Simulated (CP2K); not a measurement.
**ZrSeS under changes of volume**

One of the cells (25.311 Å³/atom); the others are scaled copies at fixed shape and fractional positions:

```xyz
3
Lattice="3.7500 0.0000 0.0000 -1.8750 3.2476 0.0000 0.0000 0.0000 6.2348" Properties=species:S:1:pos:R:3 pbc="T T T"
Zr    0.0000    0.0000    0.0780
Se    1.8750    1.0825    4.6972
S     0.0000    2.1651    1.4596
```

The cell comes from a database or a generator and needn't be the stable form of this composition.

| Property | Result |
| --- | --- |
| Program | CP2K 2026.2 |
| Functional | PBE |
| Potentials or basis | POTENTIAL_UZH Zr GTH-PBE-q12, Se GTH-PBE-q6, S GTH-PBE-q6; TZVP-MOLOPT-PBE-GTH basis |
| Density cutoff | 6123 eV |
| k mesh | 8 × 8 × 5 |
| Occupations | fermi-dirac, width 0.05 eV |
| Spin | no spin polarisation |

```tsv
volume (Å³/atom)	energy over the lowest point (meV/atom)	pressure (GPa)	gap on the mesh (eV)	largest force (eV/Å)
23.792	36.51	6.9	0.63	1.014
24.298	18.16	4.7	0.66	0.738
24.804	6.36	2.8	0.69	0.482
25.311	0.50	1.0	0.71	0.244
25.817	0.00	-0.6	0.73	0.113
26.323	?	?	?	?
26.829	13.09	-3.4	0.77	0.473
```

Q: What does the run at 26.323 Å³/atom give?

A: Energy over the lowest point 4.35 meV/atom; pressure -2.1 GPa; gap on the mesh 0.75 eV; largest force 0.289 eV/Å.

Worked out: A Birch-Murnaghan fit of order 3 (a polynomial in V^(-2/3)) to the other rows has its minimum at 25.61 Å³/atom with B0 = V·E''(V) = 81 GPa and B' = 4.1 at fixed shape and positions, which overstates the stiffness. It gives 4.35 meV/atom at 26.323 Å³/atom, against the run's 4.35, and -dE/dV = -2.1 GPa, against -2.1. A straight line through the other rows of the gap, of slope 1.15 eV per unit of ln V, gives 0.75 eV, against the run's 0.75.

Energies are extrapolated to zero smearing.

Caveats: an odd mesh through Γ misses points on the zone boundary, where band edges often lie; this functional lacks dispersion, which binds the layers, so the pressure and a relaxed spacing across them are unreliable; the basis of atomic orbitals isn't converged, which shifts pressures, moduli and gaps; forces of over 1 eV/Å show positions far from the minimum, so gaps and moduli don't describe the material at rest (some runs). Spin-orbit coupling on Se, Zr is left out.

Run times: 7 timed runs behind this (PBE single point; inputs of 3 atoms) needed 48 s to 1.7 min of wall time each (median 72 s), on one thread of AMD EPYC 7R43 (Zen 3). Launch command: `OMP_NUM_THREADS=1 cp2k.psmp -i zrses_eos.inp -o zrses_eos.out`. The hosts were shared, so the times are rough.
